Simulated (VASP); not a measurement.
# FeAgO2 (R-3m) in VASP: a series of runs

The runs below take FeAgO2 through single point, with PBE+U.

Everything below comes from runs of VASP 6.6.1. Logs are shortened: lines on timing, memory, paths and dates and some standing lists are left out, and cuts for length are marked.

### 1 The structure

The structure is trigonal, space group R-3m (No. 166). Conventional cell: a = 3.039 Å, b = 3.039 Å, c = 18.590 Å, α = 90.00°, β = 90.00°, γ = 120.00°. Around Fe (site symmetry -3m) lie 6 O at 2.04 Å. Around Ag (site symmetry -3m) lie 2 O at 2.07 Å. O (site symmetry 3m) is surrounded by 3 Fe at 2.04 Å and 1 Ag at 2.07 Å.

### 2 Single point, PBE+U, collinear spin, typed start

Contents of INCAR:

```
SYSTEM = FeAgO2
  PREC = Accurate
  ENCUT = 520
  EDIFF = 1E-7
  ISMEAR = 0
  SIGMA = 0.05
  LREAL = .False.
  LASPH = .True.
  NELM = 150
  ALGO = Fast
  ISIF = 2
  LWAVE = .False.
  LCHARG = .True.
  ISPIN = 2
  MAGMOM = 5 0 0 0
  LORBIT = 11
  LMAXMIX = 4
  LDAU = .True.
  LDAUTYPE = 2
  LDAUL = 2 -1 -1
  LDAUU = 2 0 0
  LDAUJ = 0 0 0
  LDAUPRINT = 1
  GGA = PE
  LELF = .True.
  LVHAR = .True.
  NBANDS = 28
```

Contents of KPOINTS:

```
regular mesh
0
Gamma
  7 7 7
  0 0 0
```

Contents of POSCAR:

```
FeAgO2
1.0
    1.5195507500      0.8773130400      6.1966711300
   -1.5195507500      0.8773130400      6.1966711300
    0.0000000000     -1.7546260700      6.1966711300
Fe Ag O
1 1 2
Direct
    0.5000000000      0.5000000000      0.5000000000
    0.0000000000      0.0000000000      0.0000000000
    0.1112000000      0.1112000000      0.1112000000
    0.8888000000      0.8888000000      0.8888000000
```

Potentials or basis: VASP PAW PBE potentials, release 64 (Fe, Ag, O).

Command:

```console
> cat potpaw_PBE.64/Fe/POTCAR potpaw_PBE.64/Ag/POTCAR potpaw_PBE.64/O/POTCAR > POTCAR
> mpirun -np 1 vasp_std > vasp.out
```

OUTCAR:

```text
SYSTEM = FeAgO2
   PREC = Accurate
   ENCUT = 520
   EDIFF = 1E-7
   ISMEAR = 0
   LREAL = .False.
   LASPH = .True.
   NELM = 150
   ISIF = 2
   ISPIN = 2
   LORBIT = 11
   GGA = PE

 ion  position               nearest neighbor table
   1  0.500  0.500  0.500-   3 2.04   3 2.04   4 2.04   4 2.04   3 2.04   4 2.04
   2  0.000  0.000  0.000-   3 2.07   4 2.07
   3  0.111  0.111  0.111-   1 2.04   1 2.04   1 2.04   2 2.07
   4  0.889  0.889  0.889-   1 2.04   1 2.04   1 2.04   2 2.07

  LATTYP: Found a trigonal (rhomboedric) cell.
 ALAT       =     6.4402985758
 COS(alpha) =     0.8886607192

  Lattice vectors:

 A1 = (   1.5195507500,   0.8773130400,   6.1966711300)
 A2 = (  -1.5195507500,   0.8773130400,   6.1966711300)
 A3 = (   0.0000000000,  -1.7546260700,   6.1966711300)

Analysis of symmetry for initial positions (statically):
=====================================================================
 Subroutine PRICEL returns:
 Original cell was already a primitive cell.

 Routine SETGRP: Setting up the symmetry group for a
 trigonal (rhombohedral) supercell.

 Subroutine GETGRP returns: Found 12 space group operations
 (whereof 12 operations were pure point group operations)
 out of a pool of 12 trial point group operations.

The static configuration has the point symmetry D_3d.

Analysis of symmetry for dynamics (positions and initial velocities):
=====================================================================
 Subroutine PRICEL returns:
 Original cell was already a primitive cell.

 Routine SETGRP: Setting up the symmetry group for a
 trigonal (rhombohedral) supercell.

 Subroutine GETGRP returns: Found 12 space group operations
 (whereof 12 operations were pure point group operations)
 out of a pool of 12 trial point group operations.

The dynamic configuration has the point symmetry D_3d.

Analysis of structural, dynamic, and magnetic symmetry:
=====================================================================
 Subroutine PRICEL returns:
 Original cell was already a primitive cell.

 Routine SETGRP: Setting up the symmetry group for a
 trigonal (rhombohedral) supercell.

 Subroutine GETGRP returns: Found 12 space group operations
 (whereof 12 operations were pure point group operations)
 out of a pool of 12 trial point group operations.

The overall configuration has the point symmetry D_3d.

 Subroutine INISYM returns: Found 12 space group operations
 (whereof 12 operations are pure point group operations),
 and found     1 'primitive' translations

----------------------------------------------------------------------------------------

                                     Primitive cell

  volume of cell :      49.5655

  direct lattice vectors                    reciprocal lattice vectors
     1.519550750  0.877313040  6.196671130     0.329044621  0.189974000  0.053792323
    -1.519550750  0.877313040  6.196671130    -0.329044621  0.189974000  0.053792323
     0.000000000 -1.754626070  6.196671130     0.000000000 -0.379948000  0.053792323

  length of vectors
     6.440298576  6.440298576  6.440298575     0.383737015  0.383737015  0.383737015

  position of ions in fractional coordinates (direct lattice)
     0.500000000  0.500000000  0.500000000
     0.000000000  0.000000000  0.000000000
     0.111200000  0.111200000  0.111200000
     0.888800000  0.888800000  0.888800000

  ion indices of the primitive-cell ions
   primitive index   ion index
                 1           1
                 2           2
                 3           3
                 4           4

----------------------------------------------------------------------------------------
[... 82 lines left out ...]
   NUPDOWN=      -1.0000    fix difference up-down
   EMIN   =  10.00;   EMAX   =-10.00  energy-range for DOS
   EFERMI =   0.00;   METHOD = LEGACY
   ISMEAR =     0;   SIGMA  =   0.05  broadening in eV -4-tet -1-fermi 0-gaus
   EFERMI_NEDOS =   21; number of points for ismear=-14 and -15
   IALGO  =     68    algorithm
   IMIX   =      4    mixing-type and parameters
     AMIX     =   0.40;   BMIX     =  1.00
     AMIX_MAG =   1.60;   BMIX_MAG =  1.00
  volume/ion in A,a.u.               =      12.39        83.62
  Fermi-wavevector in a.u.,A,eV,Ry     =   1.400024  2.645662 26.668344  1.960068
  Thomas-Fermi vector in A             =   2.523026
   LORBIT       =     11    0 simple, 1 ext, 2 COOP (PROOUT), +10 PAW based schemes
 LDA+U is selected, type is set to LDAUTYPE =  2
   angular momentum for each species LDAUL =     2   -1   -1
   U (eV)           for each species LDAUU =   2.0  0.0  0.0
   J (eV)           for each species LDAUJ =   0.0  0.0  0.0
   GGA     = PE    functional components
   LHFCALC =     F    Hartree Fock is set to
   AEXX    =    0.0000 exact exchange contribution
   IVDW    =     0    specifies the selected vdW correction
   LEPSILON=     F    determine dielectric tensor
   LRPA    =     F    only Hartree local field effects (RPA)
 spin polarized calculation
 RMM-DIIS sequential band-by-band and
 Gauss-broadening in eV      SIGMA  =   0.05
  energy-cutoff  :      520.00
  volume of cell :       49.57
 maximum number of plane-waves:      1361
   NGX = 23   NGY = 23   NGZ = 23

atom =   1  type =  1  l = 2

 onsite density matrix

spin component  1

  0.9955 -0.0000 -0.0000 -0.0303  0.0000
 -0.0000  1.0078  0.0000  0.0000 -0.0303
 -0.0000  0.0000  0.9683 -0.0000  0.0000
 -0.0303  0.0000 -0.0000  1.0078 -0.0000
  0.0000 -0.0303  0.0000 -0.0000  0.9955

spin component  2

  0.1784 -0.0000 -0.0000 -0.1095  0.0000
 -0.0000  0.2266 -0.0000 -0.0000 -0.1095
 -0.0000 -0.0000  0.0688  0.0000  0.0000
 -0.1095 -0.0000  0.0000  0.2266 -0.0000
  0.0000 -0.1095  0.0000 -0.0000  0.1784

 occupancies and eigenvectors

  o =  0.0688  v =  0.0000  0.0000  0.0000  0.0000  0.0000  0.0000  0.0000 -1.0000  0.0000  0.0000      0.0000  0.0000  0.0000  0.0000  0.0000  0.0000  0.0000  0.0000  0.0000  0.0000
  o =  0.0904  v =  0.0000  0.0000  0.0000  0.0000  0.0000 -0.7794  0.0000 -0.0000 -0.6265  0.0000      0.0000  0.0000  0.0000  0.0000  0.0000  0.0000  0.0000  0.0000  0.0000  0.0000
  o =  0.0904  v =  0.0000  0.0000  0.0000  0.0000  0.0000  0.0000 -0.6265 -0.0000 -0.0000 -0.7794      0.0000  0.0000  0.0000  0.0000  0.0000  0.0000  0.0000  0.0000  0.0000  0.0000
  o =  0.3145  v =  0.0000  0.0000  0.0000  0.0000  0.0000  0.6265  0.0000 -0.0000 -0.7794  0.0000      0.0000  0.0000  0.0000  0.0000  0.0000  0.0000  0.0000  0.0000  0.0000  0.0000
  o =  0.3145  v =  0.0000  0.0000  0.0000  0.0000  0.0000  0.0000 -0.7794  0.0000 -0.0000  0.6265      0.0000  0.0000  0.0000  0.0000  0.0000  0.0000  0.0000  0.0000  0.0000  0.0000
  o =  0.9683  v =  0.0000  0.0000 -1.0000  0.0000  0.0000  0.0000  0.0000  0.0000  0.0000  0.0000      0.0000  0.0000  0.0000  0.0000  0.0000  0.0000  0.0000  0.0000  0.0000  0.0000
  o =  0.9708  v = -0.7740  0.0000 -0.0000 -0.6332  0.0000  0.0000  0.0000  0.0000  0.0000  0.0000      0.0000  0.0000  0.0000  0.0000  0.0000  0.0000  0.0000  0.0000  0.0000  0.0000
  o =  0.9708  v =  0.0000 -0.6332 -0.0000 -0.0000 -0.7740  0.0000  0.0000  0.0000  0.0000  0.0000      0.0000  0.0000  0.0000  0.0000  0.0000  0.0000  0.0000  0.0000  0.0000  0.0000
  o =  1.0325  v =  0.6332  0.0000 -0.0000 -0.7740  0.0000  0.0000  0.0000  0.0000  0.0000  0.0000      0.0000  0.0000  0.0000  0.0000  0.0000  0.0000  0.0000  0.0000  0.0000  0.0000
  o =  1.0325  v =  0.0000 -0.7740  0.0000 -0.0000  0.6332  0.0000  0.0000  0.0000  0.0000  0.0000      0.0000  0.0000  0.0000  0.0000  0.0000  0.0000  0.0000  0.0000  0.0000  0.0000

 number of electron      31.0000004 magnetization       5.0001229

 Free energy of the ion-electron system (eV)
  ---------------------------------------------------
  ext. energy  EPLUGINS =         0.00000000
  ---------------------------------------------------
  free energy    TOTEN  =       -23.19906330 eV

  energy without entropy =      -23.19906330  energy(sigma->0) =      -23.19906330

 E-fermi :   5.0665     XC(G=0): -11.3061

 val. band max:        4.8159803611   @ k =  -0.4286   0.4286   0.0000
 cond. band min:       5.2788453431   @ k =  -0.4286   0.1429   0.1429
 fundamental gap:      0.4628649820
 Fermi energy:         5.0664817052

 spin component 1

 k-point     1 :       0.0000    0.0000    0.0000
  band No.  band energies     occupation
      1     -14.6039      1.00000
      2     -13.2075      1.00000
      3      -3.1692      1.00000
      4      -2.2482      1.00000
      5      -2.2482      1.00000
      6      -0.5810      1.00000
[... 1433 lines left out ...]
     26      20.4663      0.00000
     27      22.3072      0.00000

 [... further k-points ...]

 [bands above 27 left out]

------------------------ aborting loop because EDIFF is reached ----------------------------------------

  FORCE on cell =-STRESS in cart. coord.  units (eV):
  Direction    XX          YY          ZZ          XY          YZ          ZX
  --------------------------------------------------------------------------------------
  -------------------------------------------------------------------------------------
  Total        1.2196769      1.2196769      1.9802371      0.0000000      0.0000000      0.0000000
  in kB       39.4253786     39.4253788     64.0100677      0.0000000      0.0000000      0.0000000
  external PRESSURE =      47.6202751 kB  Pullay stress =       0.0000000 kB

 VOLUME and BASIS-vectors are now :
 -----------------------------------------------------------------------------
  energy-cutoff  :      520.00
  volume of cell :       49.57
      direct lattice vectors                 reciprocal lattice vectors
     1.519550750  0.877313040  6.196671130     0.329044621  0.189974000  0.053792323
    -1.519550750  0.877313040  6.196671130    -0.329044621  0.189974000  0.053792323
     0.000000000 -1.754626070  6.196671130     0.000000000 -0.379948000  0.053792323

 POSITION                                       TOTAL-FORCE (eV/Angst)
 -----------------------------------------------------------------------------------
      0.00000      0.00000      9.29501         0.000000      0.000000     -0.000000
      0.00000      0.00000      0.00000         0.000000      0.000000     -0.000000
      0.00000      0.00000      2.06721         0.000000     -0.000000     -0.034185
      0.00000      0.00000     16.52280         0.000000      0.000000      0.034185
 -----------------------------------------------------------------------------------
    total drift:                               -0.000000     -0.000000      0.000000

  FREE ENERGIE OF THE ION-ELECTRON SYSTEM (eV)
  ---------------------------------------------------
  free  energy   TOTEN  =       -23.1990633017 eV

  energy  without entropy=      -23.1990633017  energy(sigma->0) =      -23.19906330

 total charge

# of ion       s       p       d       tot
------------------------------------------
    1        0.368   0.524   5.830   6.722
    2        0.394   0.264   9.177   9.836
    3        1.561   3.445   0.000   5.006
    4        1.561   3.445   0.000   5.006
--------------------------------------------------
tot          3.884   7.678  15.007  26.569

 magnetization (x)

# of ion       s       p       d       tot
------------------------------------------
    1        0.024   0.027   4.094   4.144
    2        0.021   0.014   0.045   0.080
    3        0.018   0.285   0.000   0.303
    4        0.018   0.285   0.000   0.303
--------------------------------------------------
tot          0.082   0.610   4.138   4.830
```

It took 7.9 min on 1 thread of Intel Xeon Platinum 8488C (Sapphire Rapids), shared host; peak memory 0.45 GiB.

What came out:

| Quantity | Value |
| --- | --- |
| Free energy | -23.1991 eV |
| Pressure | 4.8 GPa |
| Largest force | 0.034 eV/Å |
| Band gap on the k mesh | 0.46 eV, indirect (least direct gap 0.68 eV) |
| Net moment | 5.00 μB per cell |
| Site moments | Fe +4.14; Ag +0.08; O +0.30 μB |
| Valence electrons inside the program's atomic spheres | Fe 6.72; Ag 9.84; O 5.01 |

Forces on the atoms (eV/Å):
```
Fe   0.000  0.000  0.000
Ag   0.000  0.000  0.000
O    0.000  0.000 -0.034
O    0.000  0.000  0.034
```

Stress tensor (GPa, compression positive):
```
3.94 0.00 0.00
0.00 3.94 0.00
0.00 0.00 6.40
```

Eigenvalues of the final occupation matrices:
| site | spin | trace | eigenvalues |
| --- | --- | --- | --- |
| site 1 d | 1 | 4.97 | 0.97 0.97 0.97 1.03 1.03 |
| site 1 d | 2 | 0.88 | 0.07 0.09 0.09 0.31 0.31 |

Caveat: an odd mesh through Γ misses points on the zone boundary, where band edges often lie; a cell with one magnetic atom can't hold antiferromagnetic order, which such compounds often take.

### 3 Single point, PBE+U, collinear spin, twin_end start

Contents of INCAR:

```
ALGO     = Normal         # electronic algorithm
EDIFF    = 1E-6           # SCF threshold, eV
ENCUT    = 520            # plane-wave cutoff, eV
GGA      = PE             # functional
ISIF     = 2              # what is computed and relaxed
ISMEAR   = 0              # smearing method
ISPIN    = 2              # spin polarisation
LASPH    = True           # aspherical terms in the spheres
LCHARG   = False          # write CHGCAR
LDAU     = True           # DFT+U
LDAUJ    = 0 0 0        
LDAUL    = 2 -1 -1        # shell
LDAUPRINT= 1            
LDAUTYPE = 2            
LDAUU    = 2 0 0          # U, eV
LMAXMIX  = 4              # l up to which the mixer works
LORBIT   = 11             # projections on sites
LREAL    = False          # projectors in reciprocal space
LWAVE    = False          # write WAVECAR
MAGMOM   = 4.26 0.05 0.35 0.35 # initial moments
NBANDS   = 28             # bands
NELM     = 150            # most SCF steps
PREC     = Accurate       # precision mode
SIGMA    = 0.05           # smearing width, eV
```

Contents of KPOINTS:

```
k-points
0
Gamma
  7 7 7
```

POSCAR is that of step 2.

Potentials or basis: VASP PAW PBE potentials, release 64 (Fe, Ag, O).

Command:

```console
> cat potpaw_PBE.64/Fe/POTCAR potpaw_PBE.64/Ag/POTCAR potpaw_PBE.64/O/POTCAR > POTCAR
> mpirun -np 1 vasp_std > vasp.out
```

It took 6.2 min on 1 thread of Intel Xeon Platinum 8488C (Sapphire Rapids), shared host; peak memory 0.45 GiB.

Results (log left out):

```yaml
Free_energy: -23.1991 eV
Pressure: 4.7 GPa
Largest_force: 0.034 eV/Å
Band_gap_on_the_k_mesh: 0.46 eV, indirect (least direct gap 0.67 eV)
Net_moment: 5.00 μB per cell
Site_moments: Fe +4.14; Ag +0.08; O +0.30 μB
Valence_electrons_inside_the_program's_atomic_spheres: Fe 6.72; Ag 9.84; O 5.01
```

Forces in eV/Å, atoms in the order of the input:
```
Fe   0.000  0.000  0.000
Ag   0.000  0.000  0.000
O    0.000  0.000 -0.034
O    0.000  0.000  0.034
```

Stress tensor (GPa, compression positive):
```
3.93 0.00 0.00
0.00 3.93 0.00
0.00 0.00 6.37
```

Levels at points of the mesh, in eV from the valence-band top:
Spin up:
| k point | band 15 | band 16 | band 17 | band 18 | band 19 | band 20 | band 21 | band 22 |
| --- | --- | --- | --- | --- | --- | --- | --- | --- |
| (0.00, 0.00, 0.00) | -2.20 | -2.20 | -0.08 | -0.08 | 1.39 | 5.75 | 7.17 | 11.15 |
Spin down:
| k point | band 11 | band 12 | band 13 | band 14 | band 15 | band 16 |
| --- | --- | --- | --- | --- | --- | --- |
| (0.00, 0.00, 0.00) | -2.62 | -1.60 | -1.60 | 0.59 | 0.60 | 0.60 |

Eigenvalues of the final occupation matrices:
| site | spin | trace | eigenvalues |
| --- | --- | --- | --- |
| site 1 d | 1 | 4.97 | 0.97 0.97 0.97 1.03 1.03 |
| site 1 d | 2 | 0.88 | 0.07 0.09 0.09 0.31 0.31 |

Caveat: an odd mesh through Γ misses points on the zone boundary, where band edges often lie; a cell with one magnetic atom can't hold antiferromagnetic order, which such compounds often take.
